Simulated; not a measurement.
## H-2 fingerprints of the forms of ZnH₂O₂

The numbers come from a DFT calculation (PBE, plane waves and PAW, scalar-relativistic, 420 eV cutoff). Q(H-2) = 2.858 mb, I = 1. The cells come from the Materials Project (computed, not necessarily observed phases), with the atoms as given. Calculated pressures reach 4 GPa in size and forces 0.3 eV/Å in them. Spin–orbit coupling is left out.

Question: Rank the structures by their largest H-2 |C_Q|, smallest first.
A.
ZnH2O2
Space group P2_1 (No. 4); a = 4.7990, b = 8.8052, c = 5.0560 Å, β = 90.38°.

| site | Wyckoff | site symmetry | x | y | z |
| --- | --- | --- | --- | --- | --- |
| Zn1 | 2a | 1 | 0.6801 | 0.6335 | 0.1400 |
| Zn2 | 2a | 1 | 0.8138 | 0.3818 | 0.6450 |
| H5 | 2a | 1 | 0.4807 | 0.5975 | 0.6728 |
| H6 | 2a | 1 | 0.0054 | 0.4137 | 0.1790 |
| H9 | 2a | 1 | 0.7220 | 0.9091 | 0.1274 |
| H10 | 2a | 1 | 0.7863 | 0.1048 | 0.6382 |
| O13 | 2a | 1 | 0.5495 | 0.5275 | 0.8169 |
| O14 | 2a | 1 | 0.9378 | 0.4857 | 0.3193 |
| O17 | 2a | 1 | 0.8739 | 0.8320 | 0.0997 |
| O18 | 2a | 1 | 0.6314 | 0.1801 | 0.6080 |
B.
ZnH2O2
Space group P2_12_12_1 (No. 19); a = 4.7945, b = 5.0422, c = 8.5447 Å.

```
site  Wyckoff  site symmetry       x       y       z
  Zn       4a              1  0.0734  0.6449  0.1236
  H5       4a              1  0.2542  0.1742  0.1549
  H9       4a              1  0.0377  0.6382  0.8420
 O13       4a              1  0.1804  0.3146  0.2247
 O17       4a              1  0.8867  0.6141  0.9203
```

Answer: A (0.188 MHz), B (0.216 MHz).

Time and hardware: of two timed runs behind this (inputs of 20 atoms), the shorter needed 42 s of wall time and the longer 75 s, on one thread of Arm Neoverse V1. Launch command: `dft run input.yaml --threads 1 --pin off --max-ram 2560MiB --backend cpu --events-out ev --progress --plain --runs-dir out`. The hosts were shared with other jobs. The program was a development build.
